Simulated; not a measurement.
## HgF2: an elastic constant from a strain scan

Theory: DFT r2SCAN, scalar-relativistic, plane waves, PAW. Settings: plane waves to 500 eV, k-mesh 8×8×8 (Γ-centred), Gaussian smearing 0.05 eV. Spin–orbit coupling is left out, which can shift energies with elements as heavy as these. No spin polarisation. Energies are free energies at this smearing, counted from the undisturbed cell; pressure is positive in compression.

Reference structure (as given, not relaxed at this level; it stands at 0.4 GPa, and it needn't be the usual structure):

```
Hg F
1.0
     0.00000    2.77000    2.77000
     2.77000    0.00000    2.77000
     2.77000    2.77000    0.00000
Hg F
1 2
Direct
  0.00000 0.00000 0.00000
  0.25000 0.25000 0.25000
  0.75000 0.75000 0.75000
```

The cell is strained by ε times the Voigt pattern (0, 0, 0, 0, 0, 1) (xx, yy, zz, yz, xz, xy; engineering shear) with fractional coordinates fixed. The cell holds 3 atoms in V0 = 42.51 Å³. The stress column is τ = (1/V0) dE/dε, got from the stress tensor σ (compression positive) at each point as −det(1 + εP) σ : P(1 + εP)⁻¹, with P the pattern as a tensor.

| ε | ΔE (meV/atom) | τ (GPa) |
| --- | --- | --- |
| -0.0175 | 0.138 | -0.211 |
| -0.0150 | 0.094 | -0.180 |
| -0.0125 | 0.060 | -0.150 |
| -0.0100 | 0.033 | -0.120 |
| -0.0075 | 0.011 | -0.090 |
| -0.0050 | -0.001 | -0.060 |
| -0.0025 | -0.008 | -0.030 |
| 0.0000 | 0.000 | 0.000 |
| 0.0025 | -0.008 | 0.030 |
| 0.0050 | -0.001 | 0.060 |
| 0.0075 | 0.011 | 0.090 |
| 0.0100 | 0.033 | 0.120 |
| 0.0125 | 0.060 | 0.150 |
| 0.0150 | 0.094 | 0.180 |
| 0.0175 | 0.138 | 0.211 |
| 0.0200 | ? | ? |

Task: Which combination of elastic constants does this scan measure, and how large is it?

Result: For small ε, τ = τ0 + Kε with K = pᵀCp, which for this pattern is C44 in the cubic axes. The parabola through τ at ε = -0.0025, 0 and 0.0025 has slope K = 11.9 GPa at zero. The energies per cell, E = NΔE, of the wider pair ε = ±0.0175 give K = 2[E(ε₊)/ε₊ − E(ε₋)/ε₋]/[(ε₊ − ε₋)V0] = 10.2 GPa; energies this small carry numerical noise (the number of plane waves changes with the cell), and higher-order terms add over long steps. These are clamped-ion values. The start is under stress, which shifts K from the elastic constant by about the size of that stress.

Task: Predict the withheld row at ε = 0.0200 from the harmonic law, and compare.

Result: ΔE = V0(τ0 ε + Kε²/2)/N = 0.211 meV/atom and τ = 0.24 GPa. The calculation gives 0.191 meV/atom and 0.24 GPa: the energy lies 10 % below the harmonic value, while the stress keeps to the line, so the miss is numerical noise in the energies.

Time and hardware: 9 of the runs behind this (r2SCAN single point; inputs of 3 atoms) needed 5.5 to 14 s of wall time each (median 10 s), on one thread of Arm Neoverse V1. Launch command: `dft run input.yaml --threads 1 --pin off --max-ram 2560MiB --backend cpu --events-out ev --progress --plain --runs-dir out`. The hosts were shared, and the program was a development build.
